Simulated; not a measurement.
CsI: energy along a strain

CsI, Fm-3m, a = 7.810 Å (as given, not relaxed at this level: 0.1 GPa). This isn't the usual stable structure of the compound. The program: PBE, PAW, 420 eV, Γ-centred 6×6×6 mesh on 2 atoms, Gaussian smearing 0.05 eV; no spin polarisation. Cell vectors (Å): 0.000 3.905 3.905; 3.905 0.000 3.905; 3.905 3.905 0.000. The cell is strained by x per cent times the pattern (1 -1 0 0 0 0) in the order xx yy zz yz xz xy (engineering shears), with fractional coordinates held. y is the free energy over the start, V0 = 59.551 Å³/atom. Symmetry makes y even in x. Points with a strain past 8.5 % were computed too (2) and aren't used here.

| x (%) | y (meV/atom) |
| --- | --- |
| -5.00 | 17.81 |
| 0.00 | 0.00 |
| 1.25 | ? |
| 2.50 | 4.31 |
| 3.75 | 9.82 |
| 6.25 | 28.53 |
| 7.50 | 42.34 |

Problem. Fit y = c2 x² + c4 x⁴ to the other rows, get the stiffness along the pattern, and predict the missing energy.

Solution. Least squares on the rows shown. y = 0.68014 x² + 0.0012895 x⁴. The clamped-ion stiffness p·C·p = 2 × 6.801 eV × 160.2 / 59.551 Å³ = 37 GPa. At x = 1.25 the fit asked for gives 1.07 meV/atom. The run gave 1.07 meV/atom, the same to the digits shown.

Run times: 9 of the runs behind this (PBE single point; inputs of 2 atoms) took 2.5 to 6.2 s of wall time each (median 6 s), on one thread (processor not recorded). Launch command: `dft run input.yaml --threads 1 --pin off --max-ram 1228MiB --backend cpu --events-out ev --progress --plain --runs-dir out`. The program was a development build.
